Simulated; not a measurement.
MnO:

```xyz
2
Lattice="0.0000 2.2220 2.2220 2.2220 0.0000 2.2220 2.2220 2.2220 0.0000" Properties=species:S:1:pos:R:3 pbc="T T T"
Mn    0.0000    0.0000    0.0000
O     2.2220    2.2220    2.2220
```

Base run:

| Property | Result |
| --- | --- |
| Program | unnamed code |
| Functional | PBE |
| Potentials or basis | built-in PAW |
| Cutoff | 420 eV (not typed: the program's choice for these potentials) |
| k mesh | 9 × 9 × 9 |
| Occupations | fermi-dirac, width 0.05 eV |
| Spin | collinear spin, ferromagnetic start |
| Starting moments | [8.0, 0.0] μB |
| Fixed moment | 8 μB |

Its results: pressure 119.7 GPa; site moments Mn +4.53; O +1.86 μB.

Q: The run is repeated on the same cell with these changes: fixed moment from 8 μB to 2 μB; moments at the start from [8.0, 0.0] to [2.0, 0.0]. What comes out?

A: Pressure -29.4 GPa; site moments Mn +1.88; O -0.02 μB.

Caveats: the pressure on the cell as given is tens of GPa; the total moment is fixed, so each spin has its own Fermi level; a cell with one magnetic atom can't hold antiferromagnetic order, which such compounds often take; the thresholds are loose for stress.

Of two timed runs behind this (PBE single point; inputs of 2 atoms), the shorter needed 1.1 s of wall time and the longer 1.5 s, on 2 threads of Arm Neoverse V2. Launch command: `dft run input.yaml --threads 2 --pin off --max-ram 5632MiB --backend cpu --events-out ev --progress --plain --runs-dir out`. The hosts were shared, and the program was a development build.
